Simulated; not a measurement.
Space group Pm-3m (No. 221). a = 3.968 Å, b = 3.968 Å, c = 3.968 Å, α = 90.00°, β = 90.00°, γ = 90.00°
```csv
atom,site,symmetry,x,y,z
Hf,1a,m-3m,0.0000,0.0000,0.0000
Ir,3c,4/mm.m,0.0000,0.5000,0.5000
```

Equation of state of this HfIr3 structure (not necessarily the ground state), with shape and atoms relaxed at each volume where symmetry leaves them free. It has no gap at any of these volumes. These are results of an electronic-structure code, DFT PBE, scalar-relativistic, plane waves, PAW, not measurements.

Cutoff 420 eV; k points 10×10×10 on the computed 4-atom cell (Γ-centred); Gaussian smearing, width 0.10 eV; no spin polarisation.

| V (Å³/atom) | E − E(largest V) (meV/atom) | P (GPa) |
| --- | --- | --- |
| 13.743 | 135.71 | 48.03 |
| 14.211 | 18.33 | 32.74 |
| 14.680 | -58.03 | 19.89 |
| 15.148 | -99.88 | 9.09 |
| 15.616 | -112.71 | 0.00 |
| 16.085 | -101.13 | -7.64 |
| 16.553 | -69.05 | -14.06 |
| 17.178 | 0.00 | -21.03 |

**Question.** Fit a third-order Birch–Murnaghan equation to E(V).

**Answer.** V0 = 15.62 Å³/atom, B0 = 277 GPa, B0' = 4.8.

Spin-orbit coupling is left out, which matters for the bands of heavy elements.

Wall time of the runs with 4 atoms in the input, where recorded: PBE single point (7 runs), 5.2 to 7.2 s each; PBE cell relaxation, 32 s. They ran on one thread of Intel Xeon Platinum 8488C (Sapphire Rapids). The times give a sense of scale, and aren't a controlled comparison. The hosts were shared, so the times are rough. The program was a development build.
